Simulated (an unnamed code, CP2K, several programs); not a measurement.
Energy against volume for BaCu2S2 (I4/mmm) from a database of computed structures, at fixed shape and fractional coordinates, computed by several methods (PBE and r2SCAN, where shown, with plane waves in the unnamed code); the cell shown is that of r2SCAN. With free coordinates or axes held, a curve is too stiff, and on another method's shape its minimum isn't the method's own volume. It is tetragonal, I4/mmm (No. 139); conventional cell a = 3.888 Å, c = 12.641 Å, 19.11 Å³ an atom. Around Ba lie 8 S at 3.27 Å; around Cu lie 4 S at 2.39 Å; around S lie 4 Cu at 2.39 Å and 4 Ba at 3.27 Å. Spin-unpolarised throughout; all numbers are computed. Energies count from each curve's lowest point; fits are third-order Birch-Murnaghan.

```xyz
5
Lattice="-1.9441 1.9441 6.3205 1.9441 -1.9441 6.3205 1.9441 1.9441 -6.3205" Properties=species:S:1:pos:R:3 pbc="T T T"
Ba    0.0000    0.0000    0.0000
Cu    0.0000    1.9441    3.1603
Cu    1.9441    0.0000    3.1603
S     0.0000    0.0000    8.0922
S     0.0000    0.0000    4.5488
```

light PBE (260 eV, its own mesh), on the shape of the cell shown:
```tsv
V (Å³/atom)	E (meV/atom)
17.582	75.62
18.346	32.32
19.111	7.21
19.875	0.00
20.640	16.34
21.404	26.70
```
The points scatter about a smooth fit, as a low cutoff and a light mesh can make them, so no fit is quoted.

Task: PBE/DZVP (CP2K), on the shape of the cell shown, gives
```
V (Å³/atom)  E (meV/atom)
     16.817        130.40
     17.964         41.76
     19.111          3.14
     20.257          0.00
     21.404         22.24
```
What equilibrium volume and bulk modulus follow?

Result: V₀ = 19.79 Å³ an atom and B₀ = 69 GPa.

r2SCAN, on the shape of its own relaxed cell:
```tsv
V (Å³/atom)	E (meV/atom)
17.964	18.77
18.537	4.42
19.111	0.00
19.684	3.97
20.257	15.01
```
V₀ = 19.11 Å³ an atom and B₀ = 78 GPa.

PBE/SZV (CP2K), on the shape of the cell shown:
```
V (Å³/atom)  E (meV/atom)
     16.817        448.70
     17.964        247.73
     19.111        116.92
     20.257         38.82
     21.404          0.00
```
This method gives a far smaller gap than DFT in a full basis, or none.
The lowest point is an end point, so the minimum isn't bracketed.

PBE, on the shape of its own relaxed cell:
```tsv
V (Å³/atom)	E (meV/atom)
18.196	17.46
18.776	4.10
19.357	0.00
19.938	3.70
20.518	13.96
```
V₀ = 19.36 Å³ an atom and B₀ = 72 GPa.

Spin-orbit coupling is left out.

Wall time of the runs with 5 atoms in the input, where recorded: PBE single point in the unnamed code (11 runs), 0.82 to 7 s each; r2SCAN single point in the unnamed code (5 runs), 14 s each. They ran on 2 threads of Arm Neoverse V2. The times give a sense of scale, and aren't a controlled comparison. The hosts were shared with other jobs. The unnamed code was a development build.
